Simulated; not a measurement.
KNi2S2:

```xyz
5
Lattice="-1.8955 1.8955 6.4145 1.8955 -1.8955 6.4145 1.8955 1.8955 -6.4145" Properties=species:S:1:pos:R:3 pbc="T T T"
Ni    1.8955    0.0000    3.2073
Ni    0.0000    1.8955    3.2073
K     0.0000    0.0000    0.0000
S     0.0000    0.0000    8.2106
S     0.0000    0.0000    4.6184
```

- Program: an electronic-structure code
- Task: single point
- Functional: PBEsol
- Potentials or basis: built-in PAW
- Cutoff: 420 eV (not typed: the program's choice for these potentials)
- k mesh: 10 × 10 × 10
- Occupations: fermi-dirac, width 0.05 eV
- Spin: collinear spin, ferromagnetic start
- Starting moments: [1.0, 1.0, 0.0, 0.0, 0.0] μB

On this cell: pressure -7.4 GPa; largest force 1.563 eV/Å; net moment 2.43 μB per cell; site moments Ni +0.94; K +0.01; S +0.19 μB; band gap on the k mesh none (metal or under the smearing width).

The same run follows on a disturbed copy (atoms moved at random, drawn with an rms of 0.05 Å):

```
Ni K S
1.0
    -1.89550    1.89550    6.41450
     1.89550   -1.89550    6.41450
     1.89550    1.89550   -6.41450
Ni K S
2 1 2
Direct
  0.23447 0.74445 0.47868
  0.75456 0.23226 0.48573
  0.00722 0.00355 0.00869
  0.64792 0.63578 0.99907
  0.37126 0.35979 0.00888
```

Q: What changes?

A: The energy (extrapolated to zero smearing) moves by -0.3 meV/atom; pressure -7.1 GPa; largest force 1.578 eV/Å; net moment 2.39 μB per cell; site moments Ni +0.92; K +0.01; S +0.17, +0.18 μB; band gap on the k mesh none (metal or under the smearing width).

Forces on the atoms (eV/Å):
```
Ni  -0.044  0.344  0.121
Ni   0.202 -0.065  0.071
K   -0.039  0.008  0.000
S   -0.063 -0.179  1.381
S   -0.056 -0.107 -1.573
```

Stress tensor (GPa, compression positive):
```
-7.49 -0.09  0.07
-0.09 -7.35  0.21
 0.07  0.21 -6.40
```

Caveats: the PAW data sets come from PBE, with cores solved anew for the run's functional, which leaves a small shift of forces and pressure; forces of over 1 eV/Å show positions far from the minimum, so gaps and moduli don't describe the material at rest (some runs).

Of two timed runs behind this (PBEsol single point; inputs of 5 atoms), the shorter took 29 s of wall time and the longer 4.8 min, on 2 threads of Arm Neoverse V2. Launch command: `dft run input.yaml --threads 2 --pin off --max-ram 5632MiB --backend cpu --events-out ev --progress --plain --runs-dir out`. The hosts were shared, so the times are rough. The program was a development build.
